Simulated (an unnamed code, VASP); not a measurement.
Given: the input of a run of VASP 6.6.1 on HgS.

File INCAR:

```
SYSTEM = HgS
ALGO = Normal
EDIFF = 1E-6
ENCUT = 520
GGA = PE
ISIF = 2
ISMEAR = 0
LASPH = .True.
LCHARG = .False.
LREAL = .False.
LWAVE = .False.
NBANDS = 16
NELM = 100
PREC = Accurate
SIGMA = 0.012
```

Contents of KPOINTS:

```
k-points
0
Gamma
  8 8 8
  0 0 0
```

File POSCAR:

```
HgS
1.0
    0.0000000000      2.9258500000      2.9258500000
    2.9258500000      0.0000000000      2.9258500000
    2.9258500000      2.9258500000      0.0000000000
Hg S
1 1
Direct
    0.0000000000      0.0000000000      0.0000000000
    0.7500000000      0.7500000000      0.7500000000
```

Potentials or basis: VASP PAW PBE potentials, release 64 (Hg, S).

The run is started by

```sh
$ cat potpaw_PBE.64/Hg/POTCAR potpaw_PBE.64/S/POTCAR > POTCAR
$ mpirun -np 1 vasp_std > vasp.out
```

Question: Translate it to the unnamed code. Potentials there: unnamed-code PAW.

Answer: As run (the cutoff follows the program's own potentials):

The input input.yaml:

```yaml
crystal:
  lattice:
    - [0.0, 2.92585, 2.92585]
    - [2.92585, 0.0, 2.92585]
    - [2.92585, 2.92585, 0.0]
  atoms:
    - { symbol: Hg, position: [0.0, 0.0, 0.0] }
    - { symbol: S, position: [0.75, 0.75, 0.75] }
hamiltonian:
  xc: pbe
  pseudopotentials: { kind: paw }
kpoints:
  mp_grid: { grid: [8, 8, 8] }
scf:
  occupations: { method: gaussian, width: 0.012 }
output:
  forces: true
  stress: true
  eigenvalues: true
```

Potentials or basis: unnamed-code PAW.

Launch:

```bash
$ dft run input.yaml --threads 2 --pin off --max-ram 5632MiB --backend cpu --events-out ev --progress --plain --runs-dir out
```

Both were run:

|  | VASP | unnamed code | unnamed code less VASP |
| --- | --- | --- | --- |
| gap on the k mesh at the Fermi level (eV) | none | none | - |
| pressure (GPa) | 4.6 | 4.3 | -0.32 |

A gap of «none» marks a metal or a gap that the smearing closes. The two sets of potentials don't hold the same shells in valence.

The runs have no spin-orbit coupling, so splittings on Hg are missing.

How long it took:

- unnamed code: 2 s of wall time on 2 threads of an Intel Xeon at 2.5 GHz (Skylake/Cascade Lake), started by `dft run input.yaml --threads 2 --pin off --max-ram 5632MiB --backend cpu --events-out ev --progress --plain --runs-dir out`.

Each run was timed once on a shared host, so it is rough. A run may also have computed things that aren't shown. The unnamed code was a development build. These times show the scale of the cost.
